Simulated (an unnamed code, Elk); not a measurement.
## Where the states of RbH lie

```cif
data_structure
_symmetry_space_group_name_H-M 'Fm-3m'
_symmetry_Int_Tables_number 225
_cell_length_a 6.0370
_cell_length_b 6.0370
_cell_length_c 6.0370
_cell_angle_alpha 90.000
_cell_angle_beta 90.000
_cell_angle_gamma 90.000
_cell_volume 220.02
loop_
_atom_site_label
_atom_site_type_symbol
_atom_site_symmetry_multiplicity
_atom_site_Wyckoff_symbol
_atom_site_fract_x
_atom_site_fract_y
_atom_site_fract_z
_atom_site_occupancy
Rb1 Rb 4 a 0.00000 0.00000 0.00000 1
H1 H 4 b 0.50000 0.00000 0.00000 1
```

The runs use the primitive cell with vectors (0.000, 3.018, 3.018), (3.018, 0.000, 3.018), (3.018, 3.018, 0.000) Å, to which the k mesh refers.

It takes space group Fm-3m (No. 225, cubic). Conventional cell: a = 6.037 Å, b = 6.037 Å, c = 6.037 Å, α = 90.00°, β = 90.00°, γ = 90.00°. Rb (site symmetry m-3m) is surrounded by 6 H at 3.02 Å. H (site symmetry m-3m) is surrounded by 6 Rb at 3.02 Å.

The cell is COD entry 9008709, as deposited and not checked against the literature; nothing was relaxed.

All numbers below come from DFT, PBE, all-electron APW+lo, Dirac cores, scalar-relativistic bands (Elk 11.2.3 with local patches).

Sampling and basis: a Γ-centred 7×7×7 k mesh, Fermi–Dirac smearing of 0.0136 eV, R·Kmax = 8 on the mean sphere radius, lmax = 10, no spin polarisation; local orbitals for empty d or f shells were added to the species files; the unnamed code's LAPW agrees with Elk's plain run of this crystal within 0.15 eV in the gap (where the two part, Elk's levels and gaps are left out).

States per eV and cell, averaged over 0.6 eV, from -2.1 to 3.5 eV, with energies (bin centres) from the valence-band top; empty bins are left out. The partial columns, the largest 5 alone, are parts inside the muffin-tin spheres by angular momentum, or the part between the spheres (interstitial), summed over atoms of an element.

```csv
E (eV),total,interstitial,H s,Rb d,Rb p,Rb s
-1.9,0.03,0.02,0.01,0.00,0.00,0.00
-1.3,0.30,0.20,0.09,0.00,0.01,0.01
-0.7,1.70,1.00,0.60,0.03,0.06,0.02
-0.1,1.42,0.80,0.53,0.03,0.05,0.01
2.8,0.01,0.01,0.00,0.00,0.00,0.00
3.3,0.31,0.25,0.01,0.03,0.00,0.02
```

(1) Which of the resolved shells contributes most in the top eV of the valence band?

Answers

(1) H s, with 36 % of all states there; Rb p follows with 3 %.

Wall time with 2 atoms in the input: unnamed code, 4.5 s on one thread of Intel Xeon Platinum 8488C (Sapphire Rapids). Time covers all that its run computed. The hosts were shared, and the unnamed code was a development build.
